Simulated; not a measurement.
# GaSe: the cell at several levels of theory, part 2 of 3

Plane waves. Earlier steps stand in the parts before.

**3. r2SCAN+rVV10: cell and atoms**

The cell of step 2 is the starting point.

input.yaml

```yaml
crystal:
  lattice:
    - [1.8864066004, 1.0891173585, 7.9329986746]
    - [-1.8864066004, 1.0891173585, 7.9329986746]
    - [0.0, -2.178234717, 7.9329986746]
  atoms:
    - { symbol: Ga, position: [0.9484750567, 0.9484750567, 0.9484750567] }
    - { symbol: Ga, position: [0.051147993, 0.051147993, 0.051147993] }
    - { symbol: Se, position: [0.2324550734, 0.2324550734, 0.2324550734] }
    - { symbol: Se, position: [0.4339218769, 0.4339218769, 0.4339218769] }
kpoints:
  mp_grid: { grid: [8, 8, 8] }
hamiltonian:
  xc: r2scan
  dispersion: rvv10
scf:
  occupations: { method: fermi_dirac, width: 0.02 }
relax:
  f_tol: 0.005
  cell: {}
output:
  write_density: true
  write_potential: true
  elf: true
  volumetric_format: npy
```

On the command line:

```sh
$ dft run input.yaml --threads 4 --pin off --max-ram 7372MiB --backend cpu --events-out ev --progress --plain --runs-dir out
```

Standard output:

```text
Warning: RAYON_NUM_THREADS=4 ignored (pool sized by the plan → 4); use --threads N
basis.fft_grid_basis auto: the FFT boxes are laid along the combinations [[1, -1, 0], [0, 1, 0], [0, -1, 1]] of the cell's own vectors, 3.773, 8.227 and 3.773 Å long. The dense box has 32×72×32 points. Along the cell's own vectors, as sized, it would have 72×72×72, 5.06 times as many. Of the 6 symmetry operations that the crystal satisfies within crystal.symmetry.tolerance (time reversal apart; of a slab, those that keep its plane) the dense box along the cell's own vectors carries 6, and the one as laid loses 4 of those. basis.fft_grid_basis: typed keeps the cell's own vectors: state it where this run's energies or levels are differenced outside the engine with another run's, or held beside a run that keeps those vectors. Those combinations have planes normal to reciprocal vector 3, as the cell's own vectors have. Each planar average written beside output.write_density, output.write_potential has a row for each plane of the box: 32. The volumetric files lie along those combinations, not along the cell's own vectors: a cube or XSF file states them, and fields.json those of NumPy files.
Engine: dft, aarch64-unknown-linux-gnu
Pseudopotentials: kind: paw
Pseudopotential: Ga, paw, valence charge 13, recommended cutoff 500 eV (meta_gga), Ga.paw
Pseudopotential: Se, paw, valence charge 16, recommended cutoff 500 eV (meta_gga), Se.paw
Functional definition: r2SCAN+rVV10
  parameter k0 = 0.174
  parameter k1 = 0.065
  parameter a1 = 4.9479
  exchange = r2scan_x(k0 = k0, k1 = k1, a1 = a1)
  correlation = r2scan_c + rvv10(11.95, 0.0093)
Crystal: 4 atoms, lattice volume = 97.791 Å³
Basis set: ecut = 500 eV, 2459 PW (Γ), FFT grids on a1−a2, a2, −a2+a3, exchange–correlation on 128×288×128 points (64 copies of the dense FFT grid, shifted against one another)
Bands: 35, of which v1, the nominal top of the filled ones, is band 29 counted from 1 (28 counted from 0)
Symmetry: 6 space group operations
Space group: R3m (ITA 160), of the structure as read, at distance tolerance 4.6e-5 Å
k-points: 65 of 512 (time reversal used)
Non-local potential: Ga, projectors of the file, l = 0: 2, l = 1: 2, l = 2: 3, l = 3: 1
Non-local potential: Se, projectors of the file, l = 0: 2, l = 1: 2, l = 2: 3, l = 3: 1
PAW form: soft (Blöchl's): semilocal exchange-correlation on the pseudo side does not see the compensation charge
rVV10 density: all electrons in the spheres
PAW frozen core: Ga, regenerated for the run's functional (the file was generated under x = pbe(κ = 0.804, μ = 0.2195149727645171), c = pbe(β = 0.06672455060314922))
PAW frozen core: Se, regenerated for the run's functional (the file was generated under x = pbe(κ = 0.804, μ = 0.2195149727645171), c = pbe(β = 0.06672455060314922))
PAW one-centre angular grid: Ga, 590 points (default); XC on 160 Gauss nodes
PAW one-centre angular grid: Se, 590 points (default); XC on 160 Gauss nodes
Initial density: superposition of atomic densities (neutral atoms: chi_scale 0, normalization atom), corrected by the library's trained network
Initial wavefunctions: pseudopotential atomic-orbital guess
Functional: x = r2scan, c = r2scan + rvv10(b = 11.95, C = 0.0093); τ floored in thin density (d = 2e-4 eV/Å³)
SCF iter   1: F=—  HF=-18534.514527 eV  |F-HF|=—  |Δ(HF+E_count)|=         —  Δρ=7.70e-3  dr2=2.61e-2  dr2_τ=8.49e-3  ethr=1.77e-3  ⟨swp⟩=6.2  Hψ=8644  notcnv=0
preconditioner: auto → Resta (q_TF=auto, 2.501 Å⁻¹)  ε∞=3.3  [insulator: Δε(μ)=1.224 eV  Ē_g=15.375 eV  σ=0.020 eV  W_gap=1.00  n_scr=30 (ndim 8)  ℏωp=23.1 eV  f_vac=0.091  D(μ)=0.00/eV (n_scr^D=0)  ε∞_Penn≈3.3]
SCF iter   2: F=—  HF=-18534.536906 eV  |F-HF|=—  |Δ(HF+E_count)|=   2.24e-2  Δρ=2.30e-3  dr2=5.04e-3  dr2_τ=1.18e-4  ethr=4.51e-5  ⟨swp⟩=2.9  Hψ=4563  notcnv=0  defer=75
SCF iter   3: F=—  HF=-18534.536975 eV  |F-HF|=—  |Δ(HF+E_count)|=   6.95e-5  Δρ=1.72e-3  dr2=1.44e-3  dr2_τ=2.37e-5  ethr=8.69e-6  ⟨swp⟩=2.0  Hψ=3750  notcnv=0  defer=75
SCF iter   4: F=—  HF=-18534.537143 eV  |F-HF|=—  |Δ(HF+E_count)|=   1.68e-4  Δρ=3.09e-4  dr2=7.49e-5  dr2_τ=3.26e-6  ethr=2.49e-6  ⟨swp⟩=3.0  Hψ=3676  notcnv=0  defer=75
SCF iter   5: F=—  HF=-18534.537154 eV  |F-HF|=—  |Δ(HF+E_count)|=   1.04e-5  Δρ=9.06e-5  dr2=6.77e-6  dr2_τ=1.80e-7  ethr=1.29e-7  ⟨swp⟩=2.0  Hψ=4085  notcnv=0  defer=75
SCF iter   6: F=—  HF=-18534.537158 eV  |F-HF|=—  |Δ(HF+E_count)|=   4.40e-6  Δρ=2.81e-5  dr2=9.68e-7  dr2_τ=1.63e-8  ethr=1.17e-8  ⟨swp⟩=2.0  Hψ=3827  notcnv=0  defer=75
SCF iter   7: F=-18534.537158 eV  HF=-18534.537158 eV  |F-HF|=1.87e-8  |Δ(HF+E_count)|=   2.88e-7  Δρ=5.64e-6  dr2=4.01e-8  dr2_τ=4.84e-10  ethr=1.72e-10  ⟨swp⟩=6.0  Hψ=15233  notcnv=0
SCF 1 converged in 7 iterations: F = -18534.537158 eV  dr2 = 4.01e-8
relax step   1: F+E_penalty+E_count = -18534.53715821 eV  Δ(F+E_penalty+E_count) = +0.000e0 eV  max|allowed force component| = 2.635e-1 eV/Å  Δτ_max = 0.0000 Å  P = -1.005 GPa  Ω = 97.791 Å³  (7 SCF iters, dr2 threshold 1.00e-7 eV, accepted)
Crystal: 4 atoms, lattice volume = 99.674 Å³
Basis set: ecut = 500 eV, 2507 PW (Γ), FFT grids on a1−a2, a2, −a2+a3, exchange–correlation on 128×288×128 points (64 copies of the dense FFT grid, shifted against one another)
rVV10 density: all electrons in the spheres
Initial density: handed on by an earlier stage of this run
Initial wavefunctions: those handed on with the density
iter 1 solved again at ethr=1.01e-4 eV; its pass at ethr=3.10e-3 eV (dr2=5.86e-2 eV) is discarded
SCF iter   1: F=—  HF=-18534.447459 eV  |F-HF|=—  |Δ(HF+E_count)|=         —  Δρ=7.93e-3  dr2=5.86e-2  dr2_τ=5.08e-2  ethr=1.01e-4  ⟨swp⟩=1.2  Hψ=10735  notcnv=0
preconditioner: auto → Resta (q_TF=auto, 2.493 Å⁻¹)  ε∞=3.2  [insulator: Δε(μ)=1.377 eV  Ē_g=15.311 eV  σ=0.020 eV  W_gap=1.00  n_scr=30 (ndim 8)  ℏωp=22.9 eV  f_vac=0.125  D(μ)=0.00/eV (n_scr^D=0)  ε∞_Penn≈3.2]
SCF iter   2: F=—  HF=-18534.539076 eV  |F-HF|=—  |Δ(HF+E_count)|=   9.16e-2  Δρ=3.85e-3  dr2=8.78e-3  dr2_τ=1.79e-4  ethr=1.01e-4  ⟨swp⟩=3.0  Hψ=3546  notcnv=0
SCF iter   3: F=—  HF=-18534.540464 eV  |F-HF|=—  |Δ(HF+E_count)|=   1.39e-3  Δρ=1.01e-3  dr2=7.67e-4  dr2_τ=5.21e-5  ethr=1.51e-5  ⟨swp⟩=2.0  Hψ=4035  notcnv=0
SCF iter   4: F=—  HF=-18534.540875 eV  |F-HF|=—  |Δ(HF+E_count)|=   4.11e-4  Δρ=3.75e-4  dr2=1.32e-4  dr2_τ=2.18e-6  ethr=1.32e-6  ⟨swp⟩=2.0  Hψ=4550  notcnv=0
SCF iter   5: F=—  HF=-18534.540921 eV  |F-HF|=—  |Δ(HF+E_count)|=   4.60e-5  Δρ=1.52e-4  dr2=2.23e-5  dr2_τ=3.75e-7  ethr=2.27e-7  ⟨swp⟩=2.0  Hψ=3510  notcnv=0
SCF iter   6: F=—  HF=-18534.540925 eV  |F-HF|=—  |Δ(HF+E_count)|=   3.77e-6  Δρ=3.99e-5  dr2=2.34e-6  dr2_τ=4.81e-8  ethr=3.85e-8  ⟨swp⟩=2.0  Hψ=3510  notcnv=0
SCF iter   7: F=—  HF=-18534.540925 eV  |F-HF|=—  |Δ(HF+E_count)|=   4.16e-7  Δρ=1.90e-5  dr2=4.12e-7  dr2_τ=6.20e-9  ethr=6.90e-10  ⟨swp⟩=8.9  Hψ=18874  notcnv=0
SCF iter   8: F=-18534.540925 eV  HF=-18534.540925 eV  |F-HF|=7.39e-9  |Δ(HF+E_count)|=   4.18e-7  Δρ=3.66e-6  dr2=1.37e-8  dr2_τ=1.90e-10  ethr=6.90e-10  ⟨swp⟩=8.0  Hψ=15553  notcnv=0
SCF 2 converged in 8 iterations: F = -18534.540925 eV  dr2 = 1.37e-8
  Residual-converged pass: ⟨swp⟩=1.0  Hψ=2538  notcnv=0  max |occ|·‖R‖ = 7.1e-9 eV (tolerance 1.0e-8 eV)  dr2=1.37e-8  dr2_τ=1.90e-10  dr2_onsite=1.10e-9  max |Δocc| = 2.1e-25
relax step   2: F+E_penalty+E_count = -18534.54092536 eV  Δ(F+E_penalty+E_count) = -3.767e-3 eV  max|allowed force component| = 1.792e-1 eV/Å  Δτ_max = 0.0955 Å  P = -0.016 GPa  Ω = 99.674 Å³  energy of the carried Pulay correction = -3.499e-4 eV  (8 SCF iters, dr2 threshold 4.00e-7 eV, accepted)
Crystal: 4 atoms, lattice volume = 98.182 Å³
Basis set: ecut = 500 eV, 2471 PW (Γ), FFT grids on a1−a2, a2, −a2+a3, exchange–correlation on 128×288×128 points (64 copies of the dense FFT grid, shifted against one another)
rVV10 density: all electrons in the spheres
iter 1 solved again at ethr=3.36e-5 eV; its pass at ethr=3.10e-3 eV (dr2=1.95e-2 eV) is discarded
SCF iter   1: F=—  HF=-18534.550485 eV  |F-HF|=—  |Δ(HF+E_count)|=         —  Δρ=3.52e-3  dr2=2.06e-2  dr2_τ=9.69e-3  ethr=3.36e-5  ⟨swp⟩=1.6  Hψ=10253  notcnv=0
preconditioner: auto → Resta (q_TF=auto, 2.499 Å⁻¹)  ε∞=3.3  [insulator: Δε(μ)=1.318 eV  Ē_g=15.382 eV  σ=0.020 eV  W_gap=1.00  n_scr=30 (ndim 8)  ℏωp=23.1 eV  f_vac=0.102  D(μ)=0.00/eV (n_scr^D=0)  ε∞_Penn≈3.3]
SCF iter   2: F=—  HF=-18534.547580 eV  |F-HF|=—  |Δ(HF+E_count)|=   2.90e-3  Δρ=1.76e-3  dr2=1.93e-3  dr2_τ=5.84e-5  ethr=3.36e-5  ⟨swp⟩=3.0  Hψ=3474  notcnv=0
SCF iter   3: F=—  HF=-18534.547911 eV  |F-HF|=—  |Δ(HF+E_count)|=   3.30e-4  Δρ=7.45e-4  dr2=3.47e-4  dr2_τ=1.31e-5  ethr=3.32e-6  ⟨swp⟩=3.0  Hψ=4550  notcnv=0
SCF iter   4: F=—  HF=-18534.548088 eV  |F-HF|=—  |Δ(HF+E_count)|=   1.78e-4  Δρ=2.01e-4  dr2=3.35e-5  dr2_τ=6.84e-7  ethr=5.99e-7  ⟨swp⟩=2.0  Hψ=4287  notcnv=0
SCF iter   5: F=—  HF=-18534.548097 eV  |F-HF|=—  |Δ(HF+E_count)|=   9.03e-6  Δρ=8.61e-5  dr2=6.94e-6  dr2_τ=9.45e-8  ethr=5.78e-8  ⟨swp⟩=2.0  Hψ=3510  notcnv=0
SCF iter   6: F=—  HF=-18534.548099 eV  |F-HF|=—  |Δ(HF+E_count)|=   1.26e-6  Δρ=2.15e-5  dr2=5.60e-7  dr2_τ=1.73e-8  ethr=1.20e-8  ⟨swp⟩=2.0  Hψ=3510  notcnv=0
SCF iter   7: F=-18534.548099 eV  HF=-18534.548099 eV  |F-HF|=8.03e-8  |Δ(HF+E_count)|=   3.94e-8  Δρ=9.03e-6  dr2=9.70e-8  dr2_τ=1.57e-9  ethr=6.90e-10  ⟨swp⟩=8.0  Hψ=17801  notcnv=0
SCF 3 converged in 7 iterations: F = -18534.548099 eV  dr2 = 9.70e-8
relax step   3: F+E_penalty+E_count = -18534.54809884 eV  Δ(F+E_penalty+E_count) = -7.173e-3 eV  max|allowed force component| = 1.384e-2 eV/Å  Δτ_max = 0.0427 Å  P = -0.071 GPa  Ω = 98.182 Å³  energy of the carried Pulay correction = -7.332e-5 eV  (7 SCF iters, dr2 threshold 4.00e-7 eV, accepted)
Crystal: 4 atoms, lattice volume = 98.030 Å³
rVV10 density: all electrons in the spheres
iter 1 solved again at ethr=2.69e-7 eV; its pass at ethr=3.10e-3 eV (dr2=1.56e-4 eV) is discarded
SCF iter   1: F=—  HF=-18534.548198 eV  |F-HF|=—  |Δ(HF+E_count)|=         —  Δρ=2.03e-4  dr2=1.47e-4  dr2_τ=2.35e-5  ethr=2.69e-7  ⟨swp⟩=2.0  Hψ=9614  notcnv=0
preconditioner: auto → Resta (q_TF=auto, 2.500 Å⁻¹)  ε∞=3.3  [insulator: Δε(μ)=1.408 eV  Ē_g=15.363 eV  σ=0.020 eV  W_gap=1.00  n_scr=30 (ndim 8)  ℏωp=23.1 eV  f_vac=0.104  D(μ)=0.00/eV (n_scr^D=0)  ε∞_Penn≈3.3]
SCF iter   2: F=—  HF=-18534.548248 eV  |F-HF|=—  |Δ(HF+E_count)|=   4.99e-5  Δρ=9.46e-5  dr2=8.49e-6  dr2_τ=3.98e-7  ethr=2.54e-7  ⟨swp⟩=2.0  Hψ=2730  notcnv=0
SCF iter   3: F=—  HF=-18534.548245 eV  |F-HF|=—  |Δ(HF+E_count)|=   2.31e-6  Δρ=5.20e-5  dr2=2.67e-6  dr2_τ=3.29e-8  ethr=1.46e-8  ⟨swp⟩=2.0  Hψ=3406  notcnv=0
SCF iter   4: F=—  HF=-18534.548246 eV  |F-HF|=—  |Δ(HF+E_count)|=   1.92e-7  Δρ=1.62e-5  dr2=2.85e-7  dr2_τ=4.28e-9  ethr=4.61e-9  ⟨swp⟩=2.0  Hψ=3510  notcnv=0
SCF iter   5: F=—  HF=-18534.548246 eV  |F-HF|=—  |Δ(HF+E_count)|=   5.82e-8  Δρ=6.11e-6  dr2=4.40e-8  dr2_τ=6.85e-10  ethr=6.53e-11  ⟨swp⟩=8.0  Hψ=17090  notcnv=0
SCF iter   6: F=-18534.548246 eV  HF=-18534.548246 eV  |F-HF|=1.30e-9  |Δ(HF+E_count)|=   1.06e-8  Δρ=1.83e-6  dr2=3.74e-9  dr2_τ=1.36e-10  ethr=6.53e-11  ⟨swp⟩=7.0  Hψ=13602  notcnv=0
SCF 4 converged in 6 iterations: F = -18534.548246 eV  dr2 = 3.74e-9
relax step   4: F+E_penalty+E_count = -18534.54824551 eV  Δ(F+E_penalty+E_count) = -1.467e-4 eV  max|allowed force component| = 5.662e-3 eV/Å  Δτ_max = 0.0013 Å  P = -0.004 GPa  Ω = 98.030 Å³  energy of the carried Pulay correction = -4.473e-5 eV  (6 SCF iters, dr2 threshold 3.79e-8 eV, accepted)
Crystal: 4 atoms, lattice volume = 98.101 Å³
Basis set: ecut = 500 eV, 2483 PW (Γ), FFT grids on a1−a2, a2, −a2+a3, exchange–correlation on 128×288×128 points (64 copies of the dense FFT grid, shifted against one another)
rVV10 density: all electrons in the spheres
iter 1 solved again at ethr=5.32e-8 eV; its pass at ethr=3.10e-3 eV (dr2=3.09e-5 eV) is discarded
SCF iter   1: F=—  HF=-18534.548176 eV  |F-HF|=—  |Δ(HF+E_count)|=         —  Δρ=2.38e-4  dr2=3.21e-5  dr2_τ=3.84e-5  ethr=5.32e-8  ⟨swp⟩=2.0  Hψ=10109  notcnv=0
preconditioner: auto → Resta (q_TF=auto, 2.499 Å⁻¹)  ε∞=3.3  [insulator: Δε(μ)=1.425 eV  Ē_g=15.359 eV  σ=0.020 eV  W_gap=1.00  n_scr=30 (ndim 8)  ℏωp=23.1 eV  f_vac=0.105  D(μ)=0.00/eV (n_scr^D=0)  ε∞_Penn≈3.3]
SCF iter   2: F=—  HF=-18534.548241 eV  |F-HF|=—  |Δ(HF+E_count)|=   6.51e-5  Δρ=1.25e-4  dr2=4.87e-6  dr2_τ=1.37e-7  ethr=5.32e-8  ⟨swp⟩=2.1  Hψ=3434  notcnv=0
SCF iter   3: F=—  HF=-18534.548242 eV  |F-HF|=—  |Δ(HF+E_count)|=   1.63e-6  Δρ=4.81e-5  dr2=8.01e-7  dr2_τ=3.37e-8  ethr=8.40e-9  ⟨swp⟩=2.0  Hψ=3447  notcnv=0
SCF iter   4: F=—  HF=-18534.548243 eV  |F-HF|=—  |Δ(HF+E_count)|=   6.78e-7  Δρ=9.89e-6  dr2=7.00e-8  dr2_τ=1.55e-9  ethr=1.38e-9  ⟨swp⟩=2.0  Hψ=3900  notcnv=0
SCF iter   5: F=—  HF=-18534.548243 eV  |F-HF|=—  |Δ(HF+E_count)|=   1.28e-8  Δρ=3.74e-6  dr2=1.15e-8  dr2_τ=2.02e-10  ethr=1.21e-10  ⟨swp⟩=2.0  Hψ=3510  notcnv=0
SCF iter   6: F=-18534.548243 eV  HF=-18534.548243 eV  |F-HF|=1.71e-10  |Δ(HF+E_count)|=   2.53e-9  Δρ=1.11e-6  dr2=1.11e-9  dr2_τ=2.25e-11  ethr=3.45e-12  ⟨swp⟩=7.0  Hψ=12711  notcnv=0
SCF 5 converged in 6 iterations: F = -18534.548243 eV  dr2 = 1.11e-9
relax step   5: F+E_penalty+E_count = -18534.54824305 eV  Δ(F+E_penalty+E_count) = +2.461e-6 eV  max|allowed force component| = 1.284e-3 eV/Å  Δτ_max = 0.0018 Å  P = -0.009 GPa  Ω = 98.101 Å³  energy of the carried Pulay correction = -5.801e-5 eV  (6 SCF iters, dr2 threshold 2.00e-9 eV, accepted)
rVV10 density: all electrons in the spheres
Initial wavefunctions: pseudopotential atomic-orbital guess (no wavefunctions were taken with the density)
iter 1 solved again at ethr=2.78e-7 eV; its pass at ethr=3.10e-3 eV (dr2=1.61e-4 eV) is discarded
SCF iter   1: F=—  HF=-18534.548328 eV  |F-HF|=—  |Δ(HF+E_count)|=         —  Δρ=2.80e-5  dr2=3.70e-8  dr2_τ=1.02e-7  ethr=2.78e-7  ⟨swp⟩=3.3  Hψ=13754  notcnv=0
eigensolver tolerance schedule: the retry pair's looser diagonalisation over-reported the residual by 4359.57 of it (diagonalisation noise at 0.64 of the residual, at the tolerance the schedule requests for it); recorded, not acted on — ethr = c·dr2/N_el stays at c = 1.0e-1
preconditioner: auto → Resta (q_TF=auto, 2.499 Å⁻¹)  ε∞=3.3  [insulator: Δε(μ)=1.423 eV  Ē_g=15.360 eV  σ=0.020 eV  W_gap=1.00  n_scr=30 (ndim 8)  ℏωp=23.1 eV  f_vac=0.105  D(μ)=0.00/eV (n_scr^D=0)  ε∞_Penn≈3.3]
SCF iter   2: F=—  HF=-18534.548337 eV  |F-HF|=—  |Δ(HF+E_count)|=   9.64e-6  Δρ=1.46e-5  dr2=1.74e-8  dr2_τ=7.94e-8  ethr=6.37e-11  ⟨swp⟩=2.5  Hψ=4592  notcnv=0
SCF iter   3: F=—  HF=-18534.548338 eV  |F-HF|=—  |Δ(HF+E_count)|=   9.23e-7  Δρ=2.44e-6  dr2=1.74e-9  dr2_τ=1.91e-9  ethr=3.00e-11  ⟨swp⟩=2.0  Hψ=3510  notcnv=0
SCF iter   4: F=—  HF=-18534.548338 eV  |F-HF|=—  |Δ(HF+E_count)|=   2.11e-8  Δρ=4.97e-7  dr2=7.81e-11  dr2_τ=8.25e-11  ethr=3.00e-12  ⟨swp⟩=2.0  Hψ=3510  notcnv=0
SCF iter   5: F=-18534.548338 eV  HF=-18534.548338 eV  |F-HF|=7.28e-12  |Δ(HF+E_count)|=  6.88e-10  Δρ=1.41e-7  dr2=1.08e-11  dr2_τ=5.33e-13  ethr=1.00e-12  ⟨swp⟩=5.6  Hψ=10151  notcnv=0
SCF 6 converged in 5 iterations: F = -18534.548338 eV  dr2 = 1.08e-11
relax step   6: F+E_penalty+E_count = -18534.54833811 eV  Δ(F+E_penalty+E_count) = -9.505e-5 eV  max|allowed force component| = 1.308e-3 eV/Å  Δτ_max = 0.0000 Å  P = -0.008 GPa  Ω = 98.101 Å³  stress off target by 8.07e-3 GPa  SCF on the basis re-selected at this cell (its energy is not comparable with the rows above)  (5 SCF iters)
basis re-selected at this cell: Δ(F+E_penalty+E_count) = -9.505e-5 eV, ΔP = +0.001 GPa vs the last step (what re-selecting the basis moved, of the pressure what is left beyond the Pulay correction that the steps carried, after the strain that the cell walked since its last selection, with what the two solves' SCF thresholds leave and, on support functions, any second-order correction that the steps lacked; it is no measure of the basis error at this ecutwfc). This SCF's stress stands 8.07e-3 GPa from its target on what of the cell is left free (relax.cell.stress_tol is 5.00e-2 GPa) and its largest allowed force component is 1.31e-3 eV/Å (relax.f_tol is 5.00e-3 eV/Å): within both
SCF converged after 5 iterations
Free energy (F): -18534.548338 eV
Harris-Foulkes:  -18534.548338 eV  (|F-HF|=7.28e-12)
Internal energy: -18534.548338 eV  (E = F + TS)
E sigma→0 (E₀):  -18534.548338 eV
Fermi energy:    7.796561 eV
--- Per-component energies (eV) ---
  E_band       = -976.655770
  E_kinetic    = 467.147962
  E_local      = -9485.094597  (includes V_loc(G=0)·N_el)
  E_nonlocal   = -336.989539
  E_hartree    = 4562.878614
  E_xc         = -316.035441
  E_vxc        = -328.551719  (∫ρ·V_xc dr)
  E_paw        = -7857.425549  (= ΣΔE_a)
  E_vpaw       = -435.574666  (= ΣTr[D̂ρ^β])
  E_aug_tail   = -0.000439  (compensation charges beyond the density's cutoff)
  E_vtau       = 16.649991  (kinetic-family band-sum trace: ∫τ·v_τ [+ j·A + Jᵃ·Aᵃ] dr)
  E_ewald      = -5564.193669
  E_core_change = -4.835680  (= ΣΔE_core)
  E_smearing   = -0.000000  (= −TS)
  E_closure    = 0.000000  (closes the sum)
  Σ components = -18534.548338   (vs F -18534.548338, Δ=0.00e0)
--- Forces (eV/Å), atoms counted from 1 ---
  atom   1  Ga     0.00000000    -0.00000000     0.00041434
  atom   2  Ga     0.00000000    -0.00000000    -0.00053430
  atom   3  Se     0.00000000     0.00000000     0.00130772
  atom   4  Se    -0.00000000     0.00000000    -0.00118794
  max |Σ_I F_I| component: 1.84e-7 eV/Å
--- Stress (GPa, compression-positive) ---
       -0.008067       0.000000      -0.000000
        0.000000      -0.008067      -0.000000
       -0.000000      -0.000000      -0.008059
  P = ⅓ Tr σ = -0.0081 GPa (-0.081 kbar)
--- Band table (eV; the first three rows and the last of 65) ---
  k-point 0: bands = ["-41.4631", "-41.4631", "-41.4618", "-41.4618", "-41.4215", "-41.4215", "-41.4193", "-41.4193", "-41.4055", "-41.4030", "-8.5573", "-8.4213", "-8.4213", "-8.3552", "-8.3552", "-8.3478", "-8.3478", "-8.2140", "-8.1827", "-8.1827", "-7.7492", "-7.2933", "-0.2300", "3.4109", "5.5146", "5.6453", "5.6453", "5.6854", "5.6854", "9.3584", "9.7979", "11.3885", "11.3885", "12.8376", "12.8376"]
  k-point 1: bands = ["-41.4631", "-41.4630", "-41.4618", "-41.4617", "-41.4215", "-41.4215", "-41.4193", "-41.4193", "-41.4054", "-41.4029", "-8.5642", "-8.4698", "-8.4190", "-8.4155", "-8.3509", "-8.3482", "-8.3437", "-8.2232", "-8.1839", "-8.1402", "-7.5423", "-7.1277", "-0.1115", "3.1484", "4.3731", "4.9900", "5.3759", "5.4537", "5.8758", "9.9502", "10.2630", "11.1447", "11.6812", "12.4919", "13.3307"]
  k-point 2: bands = ["-41.4631", "-41.4626", "-41.4618", "-41.4614", "-41.4216", "-41.4215", "-41.4194", "-41.4193", "-41.4053", "-41.4027", "-8.6052", "-8.5082", "-8.5031", "-8.4156", "-8.3585", "-8.3316", "-8.3312", "-8.2305", "-8.1868", "-8.0960", "-7.0450", "-6.7017", "0.0524", "2.0590", "2.8960", "4.5593", "4.8548", "4.9550", "5.8925", "9.2510", "9.8699", "11.8007", "12.0965", "12.1514", "14.2377"]
  k-point 64: bands = ["-41.4631", "-41.4631", "-41.4618", "-41.4618", "-41.4215", "-41.4215", "-41.4193", "-41.4193", "-41.4055", "-41.4030", "-8.5557", "-8.4214", "-8.4214", "-8.3551", "-8.3551", "-8.3478", "-8.3478", "-8.2314", "-8.1827", "-8.1827", "-7.5709", "-7.4775", "0.1667", "2.2868", "5.5520", "5.5520", "5.7860", "5.7860", "7.0875", "8.5100", "9.7308", "11.3294", "11.3294", "12.9270", "12.9270"]
--- Relaxed structure (5 steps of the walk, 5 accepted, 1 SCFs on fresh bases) ---
  F+E_penalty+E_count = -18534.54833811 eV   max|allowed force component| = 1.308e-3 eV/Å   (the final SCF, on the basis selected at the relaxed cell)
  cell:  # Å, volume = 98.1006 Å³
    - [1.8779585790768594, 1.0842398911569917, 8.029877679345972]
    - [-1.8779585790768594, 1.0842398911569917, 8.029877679345972]
    - [6.417055438351992e-34, -2.1684797823139843, 8.029877679345972]
  atoms:
    - { symbol: Ga, position: [0.9493487665388902, 0.9493487665388902, 0.94934876653889] }
    - { symbol: Ga, position: [0.05029541728015878, 0.05029541728015878, 0.05029541728015877] }
    - { symbol: Se, position: [0.2346833857476502, 0.2346833857476502, 0.23468338574765016] }
    - { symbol: Se, position: [0.4316724304333012, 0.4316724304333012, 0.43167243043330117] }
```

Wall time 89 s (4 threads of Arm Neoverse V2, shared host); peak memory 0.82 GiB.

The path of the relaxation:

```csv
step,energy change (meV/atom),largest force (eV/Å),pressure (GPa),volume (Å³/atom)
1,0.0,0.2635,-1.01,24.448
2,-0.9,0.1792,-0.02,24.918
3,-2.7,0.0138,-0.07,24.546
4,-2.8,0.0057,0.00,24.507
5,-2.8,0.0013,-0.01,24.525
6,-2.8,0.0013,-0.01,24.525
```

The table lists every geometry solved, with passes on a fresh basis, whose energies don't compare exactly with the rows above.

|  | before | after | change |
| --- | --- | --- | --- |
| a (Å) | 3.773 | 3.756 | -0.45 % |
| c (Å) | 23.799 | 24.090 | +1.22 % |
| volume (Å³/atom) | 24.448 | 24.525 | +0.32 % |
| shortest distance (Å) | 2.444 | 2.432 | -0.48 % |
| space group | R3m | R3m | same |

(Part 2 of 3 ends here.)
